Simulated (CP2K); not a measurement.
Runs of CP2K 2026.2 on HfO2. Symmetry: Fm-3m, No. 225, cubic system. Conventional cell: a = 5.115 Å, b = 5.115 Å, c = 5.115 Å, α = 90.00°, β = 90.00°, γ = 90.00°. Hf (site symmetry m-3m) is surrounded by 8 O at 2.21 Å. O (site symmetry -43m) has 4 Hf at 2.21 Å as nearest neighbours. Measurements of this composition are mostly on another form, of space group No. 14.

| level | potentials or basis | spin | smearing | EPS_DEFAULT | k points reduced by the point group | NGRIDS | points a segment of the path (NPOINTS) | bands added on the path | gap on the mesh (eV) | pressure (GPa) |
| --- | --- | --- | --- | --- | --- | --- | --- | --- | --- | --- |
| LDA | GTH_POTENTIALS Hf GTH-PADE-q12, O GTH-PADE-q6; TZVP-MOLOPT-PBE-GTH basis | off | fermi-dirac 0.05 eV | 1.0E-10 | yes | 4 | 6 | 2 | 3.73 | -30.2 |
| PBE | GTH_SOC_POTENTIALS Hf GTH-PBE-q12, O GTH-PBE-q6; TZVP-MOLOPT-PBE-GTH basis | SOC, no magnetisation | fermi-dirac 0.01 eV | 1.0E-9 | - | 5 | 10 | 4 | - | (a) |
| PBEsol | POTENTIAL_UZH Hf GTH-PBE-q12, O GTH-PBE-q6; TZVP-MOLOPT-PBE-GTH basis | off | fermi-dirac 0.05 eV | 1.0E-9 | yes | 5 | 8 | 2 | (b) | -13.9 |
| TB-mBJ | POTENTIAL_UZH Hf GTH-PBE-q12, O GTH-PBE-q6; TZVP-MOLOPT-PBE-GTH basis | off | fermi-dirac 0.01 eV | 1.0E-10 | yes | 5 | 8 | 6 | 4.25 | - |
| r2SCAN | POTENTIAL_UZH Hf GTH-SCAN-q12, O GTH-SCAN-q6; TZVP-MOLOPT-SCAN-GTH basis | off | fermi-dirac 0.0259 eV | 1.0E-9 | yes | 4 | 10 | 4 | 4.27 | -15.5 |

Alike in all rows: task band structure; cell as given; k mesh 9 × 9 × 9.

**Question.** Estimate the missing entries.

**Answer.** (a) -8.0; (b) 3.87.

Caveats: the basis of atomic orbitals isn't converged, which shifts pressures, moduli and gaps; spin-orbit coupling is left out, which moves the levels of the heavy elements (some runs); the potentials were made for another functional, which shifts forces and pressure (some runs); the mesh misses the band edges, which the band path finds closer together (some runs); the pressure on the cell as given is tens of GPa (some runs); this is a model potential without an energy functional, so only levels have meaning (some runs); so large a pressure means that the cell lies far from this level's equilibrium, or that cutoff or potentials fall short (some runs).

A k mesh can miss the band edges, and rows without SOC leave out spin-orbit coupling on Hf.

Wall time of the runs with 3 atoms in the input: PBEsol band structure, 49 s; LDA band structure, 58 s; PBE band structure with spin-orbit coupling, 1.7 min; r2SCAN band structure, 1.7 min; TB-mBJ band structure, 3.2 min. They ran on 2 threads of Arm Neoverse V1. Launch command: `OMP_NUM_THREADS=2 cp2k.psmp -i hfo2_bands.inp -o hfo2_bands.out`. This isn't a like-for-like benchmark. The hosts were shared with other jobs, which can slow a run.
